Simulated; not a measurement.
Calculated quadrupolar parameters for KCSN

The cell is a computed structure from the Materials Project (it need not be an observed phase), atoms as given.

```cif
data_KCSN
_symmetry_space_group_name_H-M 'Pbcm'
_symmetry_Int_Tables_number 57
_cell_length_a 6.5156
_cell_length_b 11.1390
_cell_length_c 6.4798
_cell_angle_alpha 90.000
_cell_angle_beta 90.000
_cell_angle_gamma 90.000
loop_
_atom_site_label
_atom_site_type_symbol
_atom_site_symmetry_multiplicity
_atom_site_Wyckoff_symbol
_atom_site_fract_x
_atom_site_fract_y
_atom_site_fract_z
K K 4 d 0.7722 0.8869 0.2500
C C 4 d 0.2516 0.9854 0.2500
S S 4 d 0.9005 0.6041 0.2500
N N 4 d 0.3544 0.8973 0.2500
```

One atom of each set is listed.

All values are calculated (DFT, r2SCAN, plane waves and PAW, scalar-relativistic, 500 eV cutoff, Γ-centred 5×3×5 k-points, Fermi–Dirac smearing 0.02 eV), not measured.

C_Q = eQV_zz/h, which is 24.18 MHz for Q = 1 b and V_zz = 10²¹ V/m²; η = (V_xx − V_yy)/V_zz.

⁴¹K: I = 3/2, Q = 73.40 mb; 33S: I = 3/2, Q = -69.40 mb; 14N: I = 1, Q = 20.44 mb. Q values from Pyykkö, Mol. Phys. 116, 1328 (2018).

Q: What field gradients does the calculation give at each kind of site?

A: 

| site | atoms | first shell | V_xx, V_yy, V_zz (10²¹ V/m²) | η | C_Q (MHz) |
| --- | --- | --- | --- | --- | --- |
| K | 4 | 1 N at 2.72 Å, 4 S at 3.23–3.35 Å; also 1 C at 3.31 Å | 0.67, 0.89, -1.55 | 0.14 | -2.76 |
| C | 4 | 1 N at 1.19 Å, 1 S at 1.65 Å, angle 178°; also 1 K at 3.31 Å | 1.40, 1.59, -2.99 | 0.06 | – |
| S | 4 | 1 C at 1.65 Å; also 4 K at 3.23–3.35 Å | -11.34, -11.61, 23.0 | 0.01 | -38.5 |
| N | 4 | 1 C at 1.19 Å; also 1 K at 2.72 Å | 2.63, 2.64, -5.27 | 0.00 | -2.60 |

At S and N V_zz points along its bond to C (within 2°) in each case. At C V_zz points along the line of its two bonds (within 1°).

C has no stable isotope with a ground-state quadrupole moment in the table, so no C_Q is given.

The largest force is 1.5 eV/Å, so the atoms aren't at the calculated equilibrium and relaxing them would move these values.

Hardware: 1 thread of Arm Neoverse V1 (aarch64; 8 cores open to the job, memory cap 2.5 GiB, no GPU), a shared host with a load of 0.6 a core. Wall time 1.9 min, CPU time 1.9 min, peak memory 1.7 GiB.
